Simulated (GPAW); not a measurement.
# CsCdCl3 (Pm-3m) in GPAW: convergence with convergence criteria

Aim: find how far convergence criteria must go before the results for CsCdCl3 settle, at LDA. This setting moves, with any that are tied to it; all else stays.

All numbers are computed with GPAW 26.7.0; they aren't measurements. Logs are shortened: lines on timing, memory, paths and dates and some standing lists are left out, and cuts for length are marked. The log counts tension as positive stress, the text compression.

**1. The structure**

Symmetry: Pm-3m, No. 221, cubic system. The conventional cell has a = 5.200 Å, b = 5.200 Å, c = 5.200 Å, α = 90.00°, β = 90.00°, γ = 90.00°. Around Cs (site symmetry m-3m) lie 12 Cl at 3.68 Å. Cd (site symmetry m-3m) is surrounded by 6 Cl at 2.60 Å. Cl (site symmetry 4/mmm) has 2 Cd at 2.60 Å as nearest neighbours.

**2. With convergence criteria density=0.001 energy=0.01 eigenstates=0.0001**

The input, run.py:

```python
from ase import Atoms
from ase.dft.bandgap import bandgap
from ase.io import write
from ase.units import GPa
from gpaw import GPAW, PW

atoms = Atoms(['Cs', 'Cd', 'Cl', 'Cl', 'Cl'],
              cell=[[5.2, 0.0, 0.0],
                    [0.0, 5.2, 0.0],
                    [0.0, 0.0, 5.2]],
              scaled_positions=[[0.0, 0.0, 0.0],
                                [0.5, 0.5, 0.5],
                                [0.5, 0.5, 0.0],
                                [0.5, 0.0, 0.5],
                                [0.0, 0.5, 0.5]],
              pbc=True)

calc = GPAW(mode=PW(600),
            xc='LDA',
            kpts={'size': (5, 5, 5), 'gamma': True},
            occupations={'name': 'fermi-dirac', 'width': 0.05},
            nbands=36,
            convergence={'density': 0.001, 'energy': 0.01, 'eigenstates': 0.0001},
            maxiter=100,
            txt='gpaw.txt')
atoms.calc = calc
energy = atoms.get_potential_energy()
forces = atoms.get_forces()
stress = atoms.get_stress()
calc.write('gs.gpw')
write('result.traj', atoms)
print(f'Energy: {energy:.6f} eV')
print('Forces (eV/A):')
print(forces.round(4))
print('Stress (GPa):', (stress / GPa).round(3))
print('Fermi level:', round(calc.get_fermi_level(), 4), 'eV')
print(f'Gap: {bandgap(calc)[0]:.4f} eV, direct: {bandgap(calc, direct=True)[0]:.4f} eV')
```

Potentials or basis: the program's PAW data sets (release 1.2.1) made for this functional, pw.

Command:

```console
> OMP_NUM_THREADS=1 python run.py
```

gpaw.txt:

```text
__  _  _
 | _ |_)|_||  |
 |__||  | ||/\| - 26.7.0

Input parameters:
  mode=PW(ecut=600.0),
  convergence={'density': 0.001, 'energy': 0.01, 'eigenstates': 0.0001},
  kpts=MonkhorstPack(size=(5, 5, 5), gamma=True),
  maxiter=100,
  nbands=36,
  occupations=Occupations(name='fermi-dirac', width=0.05),
  xc=XC(name='LDA')

Diagonalizing LCAO Hamiltonian
Converting LCAO to pw mode
    .------------.
   /|            |
  / |            |
 *  |            |
 |  |            |
 |Cl|    Cd      |
 |  .--Cl--------.
 | /            /
 |/      Cl    /
 Cs-----------*

Atoms  # Å, Bohr magnetons
|   | symbol |        x |        y |        z |    initial magnetic moments |
|---|--------|----------|----------|----------|-----------------------------|
| 0 |     Cs | 0.000000 | 0.000000 | 0.000000 | ( 0.0000,  0.0000,  0.0000) |
| 1 |     Cd | 2.600000 | 2.600000 | 2.600000 | ( 0.0000,  0.0000,  0.0000) |
| 2 |     Cl | 2.600000 | 2.600000 | 0.000000 | ( 0.0000,  0.0000,  0.0000) |
| 3 |     Cl | 2.600000 | 0.000000 | 2.600000 | ( 0.0000,  0.0000,  0.0000) |
| 4 |     Cl | 0.000000 | 2.600000 | 2.600000 | ( 0.0000,  0.0000,  0.0000) |

Unit cell  # Å
| periodic |        x |        y |        z |  lengths |    angles |
|----------|----------|----------|----------|----------|-----------|
|      yes | 5.200000 | 0.000000 | 0.000000 | 5.200000 | 90.000000 |
|      yes | 0.000000 | 5.200000 | 0.000000 | 5.200000 | 90.000000 |
|      yes | 0.000000 | 0.000000 | 5.200000 | 5.200000 | 90.000000 |

Number of symmetries: 48
Symmetry operations  # r_c * U_cc + t_c -> r_c
|    | kind |            matrix            |
|----|------|------------------------------|
|  0 |  E   |  1, 0, 0,  0, 1, 0,  0, 0, 1 |
|  1 |  σ   |  1, 0, 0,  0, 1, 0,  0, 0,-1 |
|  2 |  σ   |  1, 0, 0,  0, 0, 1,  0, 1, 0 |
|  3 |  C4  |  1, 0, 0,  0, 0, 1,  0,-1, 0 |
|  4 |  C4  |  1, 0, 0,  0, 0,-1,  0, 1, 0 |
|  5 |  σ   |  1, 0, 0,  0, 0,-1,  0,-1, 0 |
|  6 |  σ   |  1, 0, 0,  0,-1, 0,  0, 0, 1 |
|  7 |  C2  |  1, 0, 0,  0,-1, 0,  0, 0,-1 |
|  8 |  σ   |  0, 1, 0,  1, 0, 0,  0, 0, 1 |
|  9 |  C2  |  0, 1, 0,  1, 0, 0,  0, 0,-1 |
| 10 |  C3  |  0, 1, 0,  0, 0, 1,  1, 0, 0 |
| 11 |  S6  |  0, 1, 0,  0, 0, 1, -1, 0, 0 |
[... 179 lines left out ...]
  ecut: 4800.0  # eV

xc functional:
  name: None

convergence criteria:
- Maximum integral of absolute [dens]ity change: 0.001 electrons / valence electron
- Maximum [total energy] change in last 3 cyles: 0.01 eV / valence electron
- Maximum integral of absolute [eigenst]ate change: 0.0001 eV^2 / valence electron
maximum number of iterations: 100

SCF iterations
|iter     | |      energy | eigst |  dens |
|---------|-|-------------|-------|-------|
|iter:   1| |  -17.840814 | -0.25 |       |
|iter:   2| |  -17.720064 | -1.92 | -1.28 |
|iter:   3| |  -17.028664 | -1.48 | -1.32 |
|iter:   4| |  -16.989836 | -3.00 | -1.77 |
|iter:   5| |  -16.987822c| -3.85 | -2.24 |
|iter:   6| |  -16.987815c| -4.36c| -2.74 |
|iter:   7| |  -16.987818c| -4.90c| -3.42c|

Converged in 7 steps
Energy contributions relative to reference atoms: (reference = -401227.620817)

Energy contributions:
  Kinetic:          23.545172
  Coulomb:         -21.607504
  Zero:              0.090670
  External:          0.000000
  Xc:              -19.016155
  Entropy:          -0.000000
  Spinorbit:         0.000000
  ----------------------------
  Free energy:     -16.987818
  Extrapolated:    -16.987818

dipole moment: (-48.757983, -48.757983, -48.757983)  # |e|*Ang

Fermi level: 2.789
Eigenvalues  # (at kpt = [0.000, 0.000, 0.000])
| band index |      eig [eV] | occ [0-2] |
|------------|---------------|-----------|
|          0 |       -16.965 |     2.000 |
|        ... |               |           |
|         13 |        -0.858 |     2.000 |
|         14 |        -0.858 |     2.000 |
|         15 |         1.104 |     2.000 |
|         16 |         1.104 |     2.000 |
|         17 |         1.104 |     2.000 |
|         18 |         1.429 |     2.000 |
[... 8 lines left out ...]
|         27 |         9.189 |     0.000 |
|         28 |        13.047 |     0.000 |
|        ... |               |           |
|         35 |        16.938 |     0.000 |

Gap: 1.666 eV
Transition (v -> c):
  (s=0, k=7, n=20, [0.40, 0.40, 0.00]) -> (s=0, k=0, n=21, [0.00, 0.00, 0.00])
Direct/indirect transitions are different
Direct gap: 2.099 eV
Transition at: (s=0, k=0, n=20, [0.00, 0.00, 0.00])

Forces  # eV/Ang
|        x |        y |        z |
|----------|----------|----------|
|  0.00000 | -0.00000 |  0.00000 |  # Cs   0
|  0.00000 |  0.00000 |  0.00000 |  # Cd   1
|  0.00000 |  0.00000 |  0.00000 |  # Cl   2
| -0.00000 |  0.00000 |  0.00000 |  # Cl   3
|  0.00000 | -0.00000 | -0.00000 |  # Cl   4

Stress tensor  # eV/Ang^3
|        x |        y |        z |
|----------|----------|----------|
| 0.012557 | 0.000000 | 0.000000 |
| 0.000000 | 0.012557 | 0.000000 |
| 0.000000 | 0.000000 | 0.012557 |

# Writing to gs.gpw (mode='')
```

stdout:

```text
Energy: -16.987818 eV
Forces (eV/A):
[[ 0. -0.  0.]
 [ 0.  0.  0.]
 [ 0.  0.  0.]
 [-0.  0.  0.]
 [ 0. -0. -0.]]
Stress (GPa): [2.012 2.012 2.012 0.    0.    0.   ]
Fermi level: 2.7888 eV
Gap: 1.6665 eV, direct: 2.0994 eV
```

Wall time 22 s (1 thread of Arm Neoverse V1, shared host); peak memory 0.22 GiB.

What came out:

| Item | Value |
| --- | --- |
| Free energy | -16.9878 eV |
| Pressure | -2.0 GPa |
| Band gap on the k mesh | 1.67 eV, indirect (least direct gap 2.10 eV) |

**3. With convergence criteria default**

Changes to run.py since step 2:

```diff
@@ -22,3 +22,2 @@
             nbands=36,
-            convergence={'density': 0.001, 'energy': 0.01, 'eigenstates': 0.0001},
             maxiter=100,
```

Potentials or basis: the program's PAW data sets (release 1.2.1) made for this functional, pw.

Command:

```console
> OMP_NUM_THREADS=1 python run.py
```

Wall time 28 s (1 thread of Arm Neoverse V1, shared host); peak memory 0.22 GiB.

Results (log left out):

```
Free energy            : -16.9878 eV
Pressure               : -2.0 GPa
Band gap on the k mesh : 1.67 eV, indirect (least direct gap 2.10 eV)
```

**4. With convergence criteria density=1e-05 energy=1e-05**

Changes to run.py since step 3:

```diff
@@ -22,2 +22,3 @@
             nbands=36,
+            convergence={'density': 1e-05, 'energy': 1e-05},
             maxiter=100,
```

Command:

```console
> OMP_NUM_THREADS=1 python run.py
```

Run time: 30 s. Hardware: 1 thread of Arm Neoverse V1, shared host; peak memory 0.21 GiB.

Results (log left out):

```
Free energy            : -16.9878 eV
Pressure               : -2.0 GPa
Band gap on the k mesh : 1.67 eV, indirect (least direct gap 2.10 eV)
```

**5. With convergence criteria density=1e-05 forces=0.0001**

Changes to run.py since step 4:

```diff
@@ -22,3 +22,3 @@
             nbands=36,
-            convergence={'density': 1e-05, 'energy': 1e-05},
+            convergence={'density': 1e-05, 'forces': 0.0001},
             maxiter=100,
```

Command:

```console
> OMP_NUM_THREADS=1 python run.py
```

Wall time 32 s (1 thread of Arm Neoverse V1, shared host); peak memory 0.22 GiB.

Results (log left out):

```
Free energy            : -16.9878 eV
Pressure               : -2.0 GPa
Band gap on the k mesh : 1.67 eV, indirect (least direct gap 2.10 eV)
```

**6. With convergence criteria density=1e-06 energy=1e-06 eigenstates=1e-10**

Changes to run.py since step 5:

```diff
@@ -22,3 +22,3 @@
             nbands=36,
-            convergence={'density': 1e-05, 'forces': 0.0001},
+            convergence={'density': 1e-06, 'energy': 1e-06, 'eigenstates': 1e-10},
             maxiter=100,
```

Potentials or basis: the program's PAW data sets (release 1.2.1) made for this functional, pw.

Command:

```console
> OMP_NUM_THREADS=1 python run.py
```

Wall time 36 s (1 thread of Arm Neoverse V1, shared host); peak memory 0.21 GiB.

The run converged. Its results:

```yaml
Free_energy: -16.9878 eV
Pressure: -2.0 GPa
Band_gap_on_the_k_mesh: 1.67 eV, indirect (least direct gap 2.10 eV)
```

**7. Result**

| convergence criteria | energy less the tightest run, at zero smearing (meV/atom) | SCF cycles | CPU time (s) | peak memory (GiB) |
| --- | --- | --- | --- | --- |
| density=0.001 energy=0.01 eigenstates=0.0001 | 0.00 | 7 | 22 | 0.22 |
| default | 0.00 | 8 | 28 | 0.22 |
| density=1e-05 energy=1e-05 | 0.00 | 10 | 30 | 0.21 |
| density=1e-05 forces=0.0001 | 0.00 | 11 | 32 | 0.22 |
| density=1e-06 energy=1e-06 eigenstates=1e-10 | 0.00 | 11 | 36 | 0.21 |

Against the tightest run, the energy stays within 1 meV/atom from density=0.001 energy=0.01 eigenstates=0.0001 on. The tightest run that finished is the yardstick and may itself not be fully converged.

Caveats: spin-orbit coupling is left out, which moves the levels of the heavy elements; an odd mesh through Γ misses points on the zone boundary, where band edges often lie.
